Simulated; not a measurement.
## Tl₂SnCl₆ — XPS core lines

Cell: a computed structure from the Materials Project (it need not be an observed phase), taken as it stands; a hole's nearest image is 7.1 Å away.

Space group Fm-3m (No. 225); a = 10.0178 Å.

| site | Wyckoff | site symmetry | x | y | z |
| --- | --- | --- | --- | --- | --- |
| Tl1 | 8c | -43m | 0.7500 | 0.7500 | 0.7500 |
| Sn3 | 4a | m-3m | 0.0000 | 0.0000 | 0.0000 |
| Cl4 | 24e | 4m.m | 0.5000 | 0.5000 | 0.7561 |

One atom of each set is listed; the run and its k-mesh use a cell of 9 atoms with edges of 7.08, 7.08, 7.08 Å.

The numbers come from a DFT calculation (PBE, plane waves and PAW, scalar-relativistic, 420 eV cutoff, Γ-centred 4×4×4 k-points, fixed occupations).

Each value is a total-energy difference between the cell with one core hole and the ground state (ΔSCF), counted from the top of the valence band. The cell with the hole is spin-polarised, as the shell with the hole is left with one unpaired spin. The periodic images are corrected with the calculated ε∞ = 3.76.

Problem. What binding energies does the calculation give for Tl 4f, Sn 3d, Cl 2p?

Solution. 

```csv
line,atom,first shell,E_B (eV),j = l + ½ / j = l − ½ (eV)
Tl 4f,1,12 Cl at 3.54 Å,117.6,115.8 / 120.1
Sn 3d,3,6 Cl at 2.44 Å,484.7,481.4 / 489.8
Cl 2p,4,1 Sn at 2.44 Å,196.7,196.2 / 197.8
```

For p, d and f shells E_B is the weighted mean of the two lines, whose splitting comes from the free atom's Dirac orbitals.

The program doubts some values: the cell is too small to check the potential alignment. Absolute PBE values can be off by an eV or more, and the 3d and 4f lines of heavy atoms by several eV. Multiplets, satellites and widths aren't calculated.

Time and hardware: the run behind this (9 atoms in its input) took 98 s on one thread of Arm Neoverse V1. Command: `dft run input.yaml --threads 1 --pin off --max-ram 3072MiB --backend cpu --events-out ev --progress --plain --runs-dir out`. The host was shared with other jobs. The program was a development build.
